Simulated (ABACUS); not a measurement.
ThH2 under changes of volume

One of the cells (14.374 Å³/atom); the others are scaled copies at fixed shape and fractional positions:

```
Th H
1.0
    -2.06358    2.06358    2.53166
     2.06358   -2.06358    2.53166
     2.06358    2.06358   -2.53166
Th H
1 2
Direct
  0.00000 0.00000 0.00000
  0.25000 0.75000 0.50000
  0.75000 0.25000 0.50000
```

```yaml
Program: ABACUS 3.10.1
Functional: PBE
Potentials_or_basis: PseudoDojo NC SR 0.4.1 PBE standard, unnamed-code NC actinides
Cutoff: 993 eV
Density_cutoff: 3973 eV
Basis: plane waves
k_mesh: 9 × 9 × 9
Occupations: fermi-dirac, width 0.05 eV
Spin: no spin polarisation
```

| volume (Å³/atom) | energy over the lowest point (meV/atom) | pressure (GPa) |
| --- | --- | --- |
| 13.529 | 0.00 | 0.4 |
| 13.811 | 1.07 | -1.5 |
| 14.092 | 5.31 | -3.2 |
| 14.374 | 12.43 | -4.8 |
| 14.656 | 22.14 | -6.2 |
| 14.938 | ? | ? |

What does the run at 14.938 Å³/atom give?

Energy over the lowest point 34.21 meV/atom; pressure -7.5 GPa.

Worked out: A Birch-Murnaghan fit of order 3 (a polynomial in V^(-2/3)) to the other rows has its minimum at 13.58 Å³/atom with B0 = V·E''(V) = 95 GPa and B' = 4.1 at fixed shape and positions, which overstates the stiffness. It gives 34.18 meV/atom at 14.938 Å³/atom, against the run's 34.21, and -dE/dV = -7.5 GPa, against -7.5.

Energies are extrapolated to zero smearing.

Caveats: there are fewer bands than atomic start orbitals, so a level may be missed at k points of high symmetry.

Cost: 6 timed runs behind this (PBE equation of state; inputs of 3 atoms) took 57 to 81 s of wall time each (median 62 s), on 4 MPI ranks of AMD EPYC 7571. Launch command: `OMP_NUM_THREADS=1 mpirun -np 4 abacus > log`. The hosts were shared with other jobs, which can slow a run.
